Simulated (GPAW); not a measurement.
Input of a GPAW 26.7.0 run:

run.py

```python
from ase import Atoms
from ase.filters import FrechetCellFilter
from ase.io import write
from ase.optimize import BFGS
from gpaw import GPAW, PW, setup_paths

setup_paths.insert(0, '.')

atoms = Atoms(['Te', 'Te', 'Pd', 'Pd'],
              cell=[[4.1521, 0.0, 0.0],
                    [-2.07605, 3.5958240791, 0.0],
                    [0.0, 0.0, 5.6719]],
              scaled_positions=[[0.6666666667, 0.3333333333, 0.75],
                                [0.3333333333, 0.6666666667, 0.25],
                                [0.0, 0.0, 0.5],
                                [0.0, 0.0, 0.0]],
              pbc=True)

calc = GPAW(mode=PW(600),
            xc='PBEsol',
            kpts={'size': (5, 5, 3), 'gamma': True},
            occupations={'name': 'fermi-dirac', 'width': 0.05},
            nbands=39,
            convergence={'density': 1e-05, 'forces': 0.0001},
            maxiter=150,
            txt='gpaw.txt')
atoms.calc = calc
opt = BFGS(FrechetCellFilter(atoms), trajectory='relax.traj', logfile='-')
done = opt.run(fmax=0.02, steps=60)
calc.write('gs.gpw')
write('result.traj', atoms)
print('Converged:', done)
print('Cell:', atoms.cell.cellpar().round(4))
print('Volume:', round(atoms.get_volume(), 4))
print(atoms.get_scaled_positions().round(5))
```

Potentials or basis: PAW data sets generated in the run's folder for this functional, pw.

The run is started by

```console
$ gpaw-setup -f PBEsol Pd Te
$ OMP_NUM_THREADS=1 python run.py
```

Task: Estimate the relaxed volume.

Result: 20.93 Å³/atom.

Task: Estimate the relaxed cell.

Result: a = 4.151 Å, b = 4.151 Å, c = 5.610 Å, α = 90.00°, β = 90.00°, γ = 120.00°.

Step by step:
```csv
step,energy change (eV),largest force (eV/Å),pressure (GPa),volume (Å³)
1,0.0000,0.0000,-1.27,84.68
2,-0.0013,0.0000,-1.07,84.53
3,-0.0048,0.0000,0.13,83.65
4,-0.0049,0.0000,0.11,83.66
5,-0.0057,0.0000,-0.01,83.73
```

Caveat: the k mesh is coarse (spacing up to 0.37 Å⁻¹), so the values aren't converged; the real-space grid changes only in steps as the cell moves. The run has no spin-orbit coupling, so splittings on Te are missing.

Run time: the PBEsol cell relaxation behind this (4 atoms in its input) took 2.2 min of wall time on one thread of Arm Neoverse V1. The host was shared with other jobs, which can slow a run.
